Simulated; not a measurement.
# PbTe (Fm-3m): from the listed cell to zero pressure

Aim: the volume at which the pressure of PbTe (Fm-3m) vanishes.

Program: an electronic-structure code. Level of theory: DFT r²SCAN, scalar-relativistic, plane waves, PAW. These are calculated values, not measurements.

**Measured values to compare with.**

From “Correlated local dipoles in PbTe”, 2017, arxiv:1709.02863, for a bulk crystal of PbTe at 250 K: lattice constant a 6.4546 ± 0.0001 Å.

The runs below are set against these values where they give the same quantity.

**1. The starting structure**

It takes space group Fm-3m (No. 225, cubic). The conventional cell has a = 6.462 Å, b = 6.462 Å, c = 6.462 Å, α = 90.00°, β = 90.00°, γ = 90.00°. Around Te (site symmetry m-3m) lie 6 Pb at 3.23 Å. Around Pb (site symmetry m-3m) lie 6 Te at 3.23 Å.

Coordinates:

```cif
data_structure
_symmetry_space_group_name_H-M 'P 1'
_symmetry_Int_Tables_number 1
_cell_length_a 4.5693
_cell_length_b 4.5693
_cell_length_c 4.5693
_cell_angle_alpha 60.000
_cell_angle_beta 60.000
_cell_angle_gamma 60.000
_cell_volume 67.46
loop_
_atom_site_label
_atom_site_type_symbol
_atom_site_fract_x
_atom_site_fract_y
_atom_site_fract_z
_atom_site_occupancy
Te1 Te 0.50000 0.50000 0.50000 1
Pb1 Pb 0.00000 0.00000 0.00000 1
```

**2. First run, at the start cell**

input.yaml

```yaml
crystal:
  lattice:
    - [0.0, 3.231, 3.231]
    - [3.231, 0.0, 3.231]
    - [3.231, 3.231, 0.0]
  atoms:
    - { symbol: Te, position: [0.5, 0.5, 0.5] }
    - { symbol: Pb, position: [0.0, 0.0, 0.0] }
basis:
  ecutwfc: 420
  ecutrho_ratio: 4
kpoints:
  mp_grid: { grid: [6, 6, 6] }
hamiltonian:
  xc: pbe
scf:
  occupations: { method: gaussian, width: 0.05 }
output:
  forces: true
  stress: true
  eigenvalues: true
```

Launch:

```console
> dft run input.yaml --threads 1 --pin off --max-ram 2560MiB --backend cpu --events-out ev --progress --plain --runs-dir out
```

The log of the run (excerpt; [...] marks lines left out):

```text
Warning: RAYON_NUM_THREADS=1 ignored (pool sized by the plan → 1); use --threads N
[...]
Pseudopotentials: kind: paw
Pseudopotential: Te, paw, valence charge 16, recommended cutoff 420 eV (normal), Te.paw
Pseudopotential: Pb, paw, valence charge 14, recommended cutoff 420 eV (normal), Pb.paw
Functional definition: PBE
[...]
Crystal: 2 atoms, lattice volume = 67.459 Å³
Basis set: ecut = 420 eV, 1363 PW (Γ), exchange–correlation on 64×64×64 points (8 copies of the dense FFT grid, shifted against one another)
Bands: 19, of which v1, the nominal top of the filled ones, is band 15 counted from 1 (14 counted from 0)
Symmetry: 48 space group operations
Space group: Fm-3m (ITA 225), of the structure as read, at distance tolerance 4.1e-5 Å
k-points: 16 of 216
[...]
SCF iter   1: F=—  HF=-18887.166826 eV  |F-HF|=—  |Δ(HF+E_count)|=         —  Δρ=4.98e-4  dr2=1.53e-4  ethr=1.77e-3  ⟨swp⟩=6.6  Hψ=1600  notcnv=0
[...]
SCF iter   6: F=-18887.165166 eV  HF=-18887.165166 eV  |F-HF|=1.03e-7  |Δ(HF+E_count)|=   2.12e-7  Δρ=1.06e-5  dr2=8.62e-8  ethr=3.33e-10  ⟨swp⟩=4.5  Hψ=1624  notcnv=0
[...]
SCF converged after 6 iterations
Free energy (F): -18887.165166 eV
[...]
E sigma→0 (E₀):  -18887.165166 eV
Fermi energy:    9.070649 eV
[...]
--- Forces (eV/Å), atoms counted from 1 ---
  atom   1  Te     0.00000000    -0.00000000     0.00000000
  atom   2  Pb    -0.00000000     0.00000000    -0.00000000
[...]
--- Stress (GPa, compression-positive) ---
        2.142245       0.000000       0.000000
       -0.000000       2.142245      -0.000000
        0.000000      -0.000000       2.142245
  P = ⅓ Tr σ = 2.1422 GPa (21.422 kbar)
--- Band table (eV; the first three rows and the last of 16) ---
  k-point 0: bands = ["-27.4577", "-27.4577", "-27.4523", "-27.4523", "-27.4523", "-8.0291", "-8.0291", "-8.0207", "-8.0207", "-8.0207", "-3.3200", "3.1122", "7.3511", "7.3511", "7.3511", "12.7788", "12.7788", "12.7788", "14.5195"]
[...]
```

It took 5.1 s on 1 thread of Intel Xeon at 2.50GHz (Skylake/Cascade Lake), shared host; peak memory 0.35 GiB.

Result: volume 33.730 Å³/atom, pressure 2.14 GPa, gap on the mesh 0.73 eV.

**3. Next volume, run 2**

Changes to input.yaml since step 2:

```diff
@@ -2,5 +2,5 @@
   lattice:
-    - [0.0, 3.231, 3.231]
-    - [3.231, 0.0, 3.231]
-    - [3.231, 3.231, 0.0]
+    - [0.0, 3.2463086731, 3.2463086731]
+    - [3.2463086731, 0.0, 3.2463086731]
+    - [3.2463086731, 3.2463086731, 0.0]
   atoms:
```

Launch:

```console
> dft run input.yaml --threads 1 --pin off --max-ram 2560MiB --backend cpu --events-out ev --progress --plain --runs-dir out
```

The log of the run (excerpt; [...] marks lines left out):

```text
Warning: RAYON_NUM_THREADS=1 ignored (pool sized by the plan → 1); use --threads N
[...]
Pseudopotentials: kind: paw
Pseudopotential: Te, paw, valence charge 16, recommended cutoff 420 eV (normal), Te.paw
Pseudopotential: Pb, paw, valence charge 14, recommended cutoff 420 eV (normal), Pb.paw
Functional definition: PBE
[...]
Crystal: 2 atoms, lattice volume = 68.423 Å³
Basis set: ecut = 420 eV, 1363 PW (Γ), exchange–correlation on 64×64×64 points (8 copies of the dense FFT grid, shifted against one another)
Bands: 19, of which v1, the nominal top of the filled ones, is band 15 counted from 1 (14 counted from 0)
Symmetry: 48 space group operations
Space group: Fm-3m (ITA 225), of the structure as read, at distance tolerance 4.1e-5 Å
k-points: 16 of 216
[...]
SCF iter   1: F=—  HF=-18887.177680 eV  |F-HF|=—  |Δ(HF+E_count)|=         —  Δρ=4.94e-4  dr2=1.64e-4  ethr=1.77e-3  ⟨swp⟩=6.7  Hψ=1580  notcnv=0
[...]
SCF iter   6: F=-18887.176030 eV  HF=-18887.176030 eV  |F-HF|=5.42e-8  |Δ(HF+E_count)|=   1.34e-9  Δρ=7.67e-6  dr2=4.42e-8  ethr=3.33e-10  ⟨swp⟩=6.1  Hψ=1400  notcnv=0
[...]
SCF converged after 6 iterations
Free energy (F): -18887.176030 eV
[...]
E sigma→0 (E₀):  -18887.176030 eV
Fermi energy:    8.857188 eV
[...]
--- Forces (eV/Å), atoms counted from 1 ---
  atom   1  Te     0.00000000     0.00000000     0.00000000
  atom   2  Pb    -0.00000000     0.00000000    -0.00000000
[...]
--- Stress (GPa, compression-positive) ---
        1.479584       0.000000      -0.000000
       -0.000000       1.479584      -0.000000
        0.000000      -0.000000       1.479584
  P = ⅓ Tr σ = 1.4796 GPa (14.796 kbar)
--- Band table (eV; the first three rows and the last of 16) ---
  k-point 0: bands = ["-27.6297", "-27.6297", "-27.6246", "-27.6246", "-27.6246", "-8.2313", "-8.2313", "-8.2239", "-8.2239", "-8.2239", "-3.4280", "2.8515", "7.1801", "7.1801", "7.1801", "12.5376", "12.5376", "12.5376", "14.3268"]
[...]
```

Run time: 4.6 s. Hardware: 1 thread of Intel Xeon at 2.50GHz (Skylake/Cascade Lake), shared host; peak memory 0.35 GiB.

In short: volume 34.211 Å³/atom, pressure 1.48 GPa, mesh gap 0.76 eV.

**4. Volume adjusted, run 3**

Changes to input.yaml since step 3:

```diff
@@ -2,5 +2,5 @@
   lattice:
-    - [0.0, 3.2463086731, 3.2463086731]
-    - [3.2463086731, 0.0, 3.2463086731]
-    - [3.2463086731, 3.2463086731, 0.0]
+    - [0.0, 3.2848036221, 3.2848036221]
+    - [3.2848036221, 0.0, 3.2848036221]
+    - [3.2848036221, 3.2848036221, 0.0]
   atoms:
```

Launch:

```console
> dft run input.yaml --threads 1 --pin off --max-ram 2560MiB --backend cpu --events-out ev --progress --plain --runs-dir out
```

The log of the run (excerpt; [...] marks lines left out):

```text
Warning: RAYON_NUM_THREADS=1 ignored (pool sized by the plan → 1); use --threads N
[...]
Pseudopotentials: kind: paw
Pseudopotential: Te, paw, valence charge 16, recommended cutoff 420 eV (normal), Te.paw
Pseudopotential: Pb, paw, valence charge 14, recommended cutoff 420 eV (normal), Pb.paw
Functional definition: PBE
[...]
Crystal: 2 atoms, lattice volume = 70.886 Å³
Basis set: ecut = 420 eV, 1411 PW (Γ), exchange–correlation on 64×64×64 points (8 copies of the dense FFT grid, shifted against one another)
Bands: 19, of which v1, the nominal top of the filled ones, is band 15 counted from 1 (14 counted from 0)
Symmetry: 48 space group operations
Space group: Fm-3m (ITA 225), of the structure as read, at distance tolerance 4.1e-5 Å
k-points: 16 of 216
[...]
SCF iter   1: F=—  HF=-18887.188731 eV  |F-HF|=—  |Δ(HF+E_count)|=         —  Δρ=5.02e-4  dr2=2.14e-4  ethr=1.77e-3  ⟨swp⟩=6.5  Hψ=1560  notcnv=0
[...]
SCF iter   6: F=-18887.187014 eV  HF=-18887.187014 eV  |F-HF|=6.54e-8  |Δ(HF+E_count)|=   5.37e-9  Δρ=8.25e-6  dr2=5.32e-8  ethr=3.33e-10  ⟨swp⟩=4.4  Hψ=1600  notcnv=0
[...]
SCF converged after 6 iterations
Free energy (F): -18887.187014 eV
[...]
E sigma→0 (E₀):  -18887.187014 eV
Fermi energy:    8.339329 eV
[...]
--- Forces (eV/Å), atoms counted from 1 ---
  atom   1  Te     0.00000000    -0.00000000    -0.00000000
  atom   2  Pb    -0.00000000     0.00000000     0.00000000
[...]
--- Stress (GPa, compression-positive) ---
       -0.002878      -0.000000      -0.000000
       -0.000000      -0.002878      -0.000000
       -0.000000      -0.000000      -0.002878
  P = ⅓ Tr σ = -0.0029 GPa (-0.029 kbar)
--- Band table (eV; the first three rows and the last of 16) ---
  k-point 0: bands = ["-28.0487", "-28.0487", "-28.0443", "-28.0443", "-28.0443", "-8.7280", "-8.7280", "-8.7229", "-8.7229", "-8.7229", "-3.6928", "2.2182", "6.7644", "6.7644", "6.7644", "11.9479", "11.9479", "11.9479", "13.8578"]
[...]
```

Run time: 4.7 s. Hardware: 1 thread of Intel Xeon at 2.50GHz (Skylake/Cascade Lake), shared host; peak memory 0.35 GiB.

This gives: volume 35.443 Å³/atom, pressure 0.00 GPa, gap on the mesh 0.83 eV.

**5. Another level, run 4**

Changes to input.yaml since step 4:

```diff
@@ -9,3 +9,3 @@
 basis:
-  ecutwfc: 420
+  ecutwfc: 500
   ecutrho_ratio: 4
@@ -14,3 +14,3 @@
 hamiltonian:
-  xc: pbe
+  xc: r2scan
 scf:
```

Launch:

```console
> dft run input.yaml --threads 1 --pin off --max-ram 2560MiB --backend cpu --events-out ev --progress --plain --runs-dir out
```

The log of the run (excerpt; [...] marks lines left out):

```text
Warning: RAYON_NUM_THREADS=1 ignored (pool sized by the plan → 1); use --threads N
[...]
Pseudopotentials: kind: paw
Pseudopotential: Te, paw, valence charge 16, recommended cutoff 500 eV (meta_gga), Te.paw
Pseudopotential: Pb, paw, valence charge 14, recommended cutoff 500 eV (meta_gga), Pb.paw
Functional definition: r2SCAN
[...]
Crystal: 2 atoms, lattice volume = 70.886 Å³
Basis set: ecut = 500 eV, 1807 PW (Γ), exchange–correlation on 144×144×144 points (64 copies of the dense FFT grid, shifted against one another)
Bands: 19, of which v1, the nominal top of the filled ones, is band 15 counted from 1 (14 counted from 0)
Symmetry: 48 space group operations
Space group: Fm-3m (ITA 225), of the structure as read, at distance tolerance 4.1e-5 Å
k-points: 16 of 216
[...]
SCF iter   1: F=—  HF=-18916.684278 eV  |F-HF|=—  |Δ(HF+E_count)|=         —  Δρ=4.77e-3  dr2=1.19e-2  dr2_τ=1.09e-3  ethr=1.77e-3  ⟨swp⟩=6.6  Hψ=1610  notcnv=0
[...]
SCF iter   6: F=-18916.684793 eV  HF=-18916.684793 eV  |F-HF|=4.97e-9  |Δ(HF+E_count)|=   8.94e-7  Δρ=8.19e-6  dr2=2.91e-8  dr2_τ=8.40e-10  ethr=3.33e-10  ⟨swp⟩=5.0  Hψ=1698  notcnv=0
[...]
SCF converged after 6 iterations
Free energy (F): -18916.684793 eV
[...]
E sigma→0 (E₀):  -18916.684793 eV
Fermi energy:    8.356652 eV
[...]
--- Forces (eV/Å), atoms counted from 1 ---
  atom   1  Te     0.00000000    -0.00000000    -0.00000000
  atom   2  Pb    -0.00000000     0.00000000     0.00000000
[...]
--- Stress (GPa, compression-positive) ---
       -0.638741      -0.000000       0.000000
       -0.000000      -0.638741      -0.000000
        0.000000       0.000000      -0.638741
  P = ⅓ Tr σ = -0.6387 GPa (-6.387 kbar)
--- Band table (eV; the first three rows and the last of 16) ---
  k-point 0: bands = ["-29.0039", "-29.0039", "-28.9972", "-28.9972", "-28.9972", "-9.5418", "-9.5418", "-9.5384", "-9.5384", "-9.5384", "-4.2944", "2.0496", "6.5018", "6.5018", "6.5018", "12.0925", "12.0925", "12.0925", "14.1159"]
[...]
```

Run time: 12 s. Hardware: 1 thread of Intel Xeon at 2.50GHz (Skylake/Cascade Lake), shared host; peak memory 0.55 GiB.

In short: volume 35.443 Å³/atom, pressure -0.64 GPa, gap on the mesh 1.12 eV.

**6. Volume adjusted, run 5**

Changes to input.yaml since step 5:

```diff
@@ -2,5 +2,5 @@
   lattice:
-    - [0.0, 3.2848036221, 3.2848036221]
-    - [3.2848036221, 0.0, 3.2848036221]
-    - [3.2848036221, 3.2848036221, 0.0]
+    - [0.0, 3.2801344562, 3.2801344562]
+    - [3.2801344562, 0.0, 3.2801344562]
+    - [3.2801344562, 3.2801344562, 0.0]
   atoms:
```

Launch:

```console
> dft run input.yaml --threads 1 --pin off --max-ram 2560MiB --backend cpu --events-out ev --progress --plain --runs-dir out
```

The log of the run (excerpt; [...] marks lines left out):

```text
Warning: RAYON_NUM_THREADS=1 ignored (pool sized by the plan → 1); use --threads N
[...]
Pseudopotentials: kind: paw
Pseudopotential: Te, paw, valence charge 16, recommended cutoff 500 eV (meta_gga), Te.paw
Pseudopotential: Pb, paw, valence charge 14, recommended cutoff 500 eV (meta_gga), Pb.paw
Functional definition: r2SCAN
[...]
Crystal: 2 atoms, lattice volume = 70.584 Å³
Basis set: ecut = 500 eV, 1807 PW (Γ), exchange–correlation on 144×144×144 points (64 copies of the dense FFT grid, shifted against one another)
Bands: 19, of which v1, the nominal top of the filled ones, is band 15 counted from 1 (14 counted from 0)
Symmetry: 48 space group operations
Space group: Fm-3m (ITA 225), of the structure as read, at distance tolerance 4.1e-5 Å
k-points: 16 of 216
[...]
SCF iter   1: F=—  HF=-18916.684997 eV  |F-HF|=—  |Δ(HF+E_count)|=         —  Δρ=4.78e-3  dr2=1.18e-2  dr2_τ=1.07e-3  ethr=1.77e-3  ⟨swp⟩=6.8  Hψ=1631  notcnv=0
[...]
SCF iter   6: F=-18916.685840 eV  HF=-18916.685840 eV  |F-HF|=5.57e-9  |Δ(HF+E_count)|=   6.76e-7  Δρ=8.03e-6  dr2=2.75e-8  dr2_τ=8.17e-10  ethr=3.33e-10  ⟨swp⟩=5.0  Hψ=1682  notcnv=0
[...]
SCF converged after 6 iterations
Free energy (F): -18916.685840 eV
[...]
E sigma→0 (E₀):  -18916.685840 eV
Fermi energy:    8.419363 eV
[...]
--- Forces (eV/Å), atoms counted from 1 ---
  atom   1  Te     0.00000000    -0.00000000    -0.00000000
  atom   2  Pb    -0.00000000    -0.00000000    -0.00000000
[...]
--- Stress (GPa, compression-positive) ---
       -0.468943       0.000000       0.000000
       -0.000000      -0.468943       0.000000
        0.000000      -0.000000      -0.468943
  P = ⅓ Tr σ = -0.4689 GPa (-4.689 kbar)
--- Band table (eV; the first three rows and the last of 16) ---
  k-point 0: bands = ["-28.9543", "-28.9543", "-28.9475", "-28.9475", "-28.9475", "-9.4818", "-9.4818", "-9.4781", "-9.4781", "-9.4781", "-4.2638", "2.1267", "6.5508", "6.5508", "6.5508", "12.1636", "12.1636", "12.1636", "14.1721"]
[...]
```

It took 13 s on 1 thread of Intel Xeon at 2.50GHz (Skylake/Cascade Lake), shared host; peak memory 0.55 GiB.

Read off: volume 35.292 Å³/atom, pressure -0.47 GPa, mesh gap 1.11 eV.

**7. Volume adjusted, run 6**

Changes to input.yaml since step 6:

```diff
@@ -2,5 +2,5 @@
   lattice:
-    - [0.0, 3.2801344562, 3.2801344562]
-    - [3.2801344562, 0.0, 3.2801344562]
-    - [3.2801344562, 3.2801344562, 0.0]
+    - [0.0, 3.2677189191, 3.2677189191]
+    - [3.2677189191, 0.0, 3.2677189191]
+    - [3.2677189191, 3.2677189191, 0.0]
   atoms:
```

Launch:

```console
> dft run input.yaml --threads 1 --pin off --max-ram 2560MiB --backend cpu --events-out ev --progress --plain --runs-dir out
```

The log of the run (excerpt; [...] marks lines left out):

```text
Warning: RAYON_NUM_THREADS=1 ignored (pool sized by the plan → 1); use --threads N
[...]
Pseudopotentials: kind: paw
Pseudopotential: Te, paw, valence charge 16, recommended cutoff 500 eV (meta_gga), Te.paw
Pseudopotential: Pb, paw, valence charge 14, recommended cutoff 500 eV (meta_gga), Pb.paw
Functional definition: r2SCAN
[...]
Crystal: 2 atoms, lattice volume = 69.785 Å³
Basis set: ecut = 500 eV, 1807 PW (Γ), exchange–correlation on 144×144×144 points (64 copies of the dense FFT grid, shifted against one another)
Bands: 19, of which v1, the nominal top of the filled ones, is band 15 counted from 1 (14 counted from 0)
Symmetry: 48 space group operations
Space group: Fm-3m (ITA 225), of the structure as read, at distance tolerance 4.1e-5 Å
k-points: 16 of 216
[...]
SCF iter   1: F=—  HF=-18916.685709 eV  |F-HF|=—  |Δ(HF+E_count)|=         —  Δρ=4.81e-3  dr2=1.17e-2  dr2_τ=1.03e-3  ethr=1.77e-3  ⟨swp⟩=6.8  Hψ=1636  notcnv=0
[...]
SCF iter   6: F=-18916.687021 eV  HF=-18916.687021 eV  |F-HF|=3.84e-9  |Δ(HF+E_count)|=   7.18e-7  Δρ=8.17e-6  dr2=2.83e-8  dr2_τ=8.51e-10  ethr=3.33e-10  ⟨swp⟩=5.0  Hψ=1720  notcnv=0
[...]
SCF converged after 6 iterations
Free energy (F): -18916.687021 eV
[...]
E sigma→0 (E₀):  -18916.687021 eV
Fermi energy:    8.588033 eV
[...]
--- Forces (eV/Å), atoms counted from 1 ---
  atom   1  Te     0.00000000     0.00000000     0.00000000
  atom   2  Pb    -0.00000000     0.00000000    -0.00000000
[...]
--- Stress (GPa, compression-positive) ---
        0.000177       0.000000       0.000000
        0.000000       0.000177       0.000000
        0.000000       0.000000       0.000177
  P = ⅓ Tr σ = 0.0002 GPa (0.002 kbar)
--- Band table (eV; the first three rows and the last of 16) ---
  k-point 0: bands = ["-28.8210", "-28.8210", "-28.8140", "-28.8140", "-28.8140", "-9.3209", "-9.3209", "-9.3164", "-9.3164", "-9.3164", "-4.1816", "2.3339", "6.6823", "6.6823", "6.6823", "12.3543", "12.3543", "12.3543", "14.3230"]
[...]
```

Run time: 9.1 s. Hardware: 1 thread of Intel Xeon at 2.50GHz (Skylake/Cascade Lake), shared host; peak memory 0.55 GiB.

This gives: volume 34.893 Å³/atom, pressure 0.00 GPa, mesh gap 1.09 eV.

**8. The runs together**

```csv
run,functional,volume (Å³/atom),pressure (GPa),energy from the first of its functional (meV/atom),k mesh
1,PBE,33.730,2.14,0.0,6×6×6
2,PBE,34.211,1.48,-5.4,6×6×6
3,PBE,35.443,0.00,-10.9,6×6×6
4,r2SCAN,35.443,-0.64,0.0,6×6×6
5,r2SCAN,35.292,-0.47,-0.5,6×6×6
6,r2SCAN,34.893,0.00,-1.1,6×6×6
```

The functional changes along the chain: a cheaper one finds the volume first.

**9. Outcome**

| quantity | value |
| --- | --- |
| volume | 34.893 Å³/atom |
| pressure | 0.00 GPa |
| conventional cell | a = 6.535 Å, b = 6.535 Å, c = 6.535 Å, α = 90.00°, β = 90.00°, γ = 90.00° |
| gap on the mesh | 1.09 eV |

The volume went from 33.73 to 34.89 Å³/atom (+3.4 %), where 0.00 GPa is left. Measured lattice constant a of PbTe: 6.4546 Å (250 K; “Correlated local dipoles in PbTe”, 2017, arxiv:1709.02863). This calculation gives 6.535 Å (+1.3 %). 4 values of this kind are on record (6.442 to 6.4626 Å); this one was drawn at random among those near their median, those with a stated uncertainty first. The calculation has no thermal expansion or zero-point motion. Spin–orbit coupling is left out, though the cell holds Pb; in elements this heavy it can shift levels and gaps by tenths of an eV.

These are semilocal Kohn-Sham gaps, which aren't the measured quantity. Such gaps usually fall short of the measured ones; spin-orbit coupling, left out here, narrows gaps with Pb, Te, so the two errors partly cancel.
